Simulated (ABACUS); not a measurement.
**ZrRh under changes of volume**

One of the cells (17.688 Å³/atom); the others are scaled copies at fixed shape and fractional positions:

```xyz
2
Lattice="3.2827 0.0000 0.0000 0.0000 3.2827 0.0000 0.0000 0.0000 3.2827" Properties=species:S:1:pos:R:3 pbc="T T T"
Rh    0.0000    0.0000    0.0000
Zr    1.6414    1.6414    1.6414
```

The cell comes from a database or a generator and needn't be the stable form of this composition.

- Program: ABACUS 3.10.1
- Functional: PBE
- Potentials or basis: PseudoDojo NC SR 0.4.1 PBE standard
- Cutoff: 1211 eV
- Density cutoff: 4844 eV
- Basis: plane waves
- k mesh: 8 × 8 × 8
- Occupations: fermi-dirac, width 0.05 eV
- Spin: no spin polarisation

```csv
volume (Å³/atom),energy over the lowest point (meV/atom),pressure (GPa)
16.626,51.79,14.1
16.980,25.45,9.6
17.334,8.62,5.5
17.688,?,?
18.042,0.00,-1.5
18.395,6.58,-4.4
18.749,19.44,-7.1
```

**Question.** What does the run at 17.688 Å³/atom give?

**Answer.** Energy over the lowest point 0.42 meV/atom; pressure 1.9 GPa.

Worked out: A Birch-Murnaghan fit of order 3 (a polynomial in V^(-2/3)) to the other rows has its minimum at 17.88 Å³/atom with B0 = V·E''(V) = 168 GPa and B' = 4.2. It gives 0.44 meV/atom at 17.688 Å³/atom, against the run's 0.42, and -dE/dV = 1.9 GPa, against 1.9.

Energies are extrapolated to zero smearing.

Cost: 7 timed runs behind this (PBE equation of state; inputs of 2 atoms) needed 6 to 7.4 s of wall time each (median 6.3 s), on 4 MPI ranks of Intel Xeon 6975P-C (Granite Rapids). Launch command: `OMP_NUM_THREADS=1 mpirun -np 4 abacus > log`. The hosts were shared, so the times are rough.
